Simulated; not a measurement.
WN2:

```
W N
1.0
     2.91641    0.00000    0.00000
    -1.45821    2.52569    0.00000
     0.00000    0.00000    3.90111
W N
1 2
Direct
  0.66667 0.33333 0.50000
  0.00000 0.00000 0.18175
  0.00000 0.00000 0.81825
```

The cell comes from a database or a generator and needn't be the stable form of this composition.

Base run:

```yaml
Program: an electronic-structure code
Functional: PBEsol
Potentials_or_basis: all-electron LAPW, scalar-relativistic
Cutoff: 551 eV (chosen from the basis error)
Basis_error_allowed: 0.002 eV/atom
k_mesh: 10 × 10 × 7
Occupations: fermi-dirac, width 0.05 eV
Spin: no spin polarisation
```

Its results: pressure -6.0 GPa; largest force 0.020 eV/Å.

Task: The run is repeated on the same cell with these changes: functional from PBEsol to PBE. What comes out?

Result: Pressure 3.4 GPa; largest force 0.053 eV/Å.

PBE binds less tightly than PBEsol, so the same cell stands under more pressure.

Wall time of the runs with 3 atoms in the input: PBE band structure, 43 s; PBEsol band structure, 44 s. They ran on 2 threads of Arm Neoverse V1. This isn't a like-for-like benchmark. The hosts were shared with other jobs. The program was a development build.
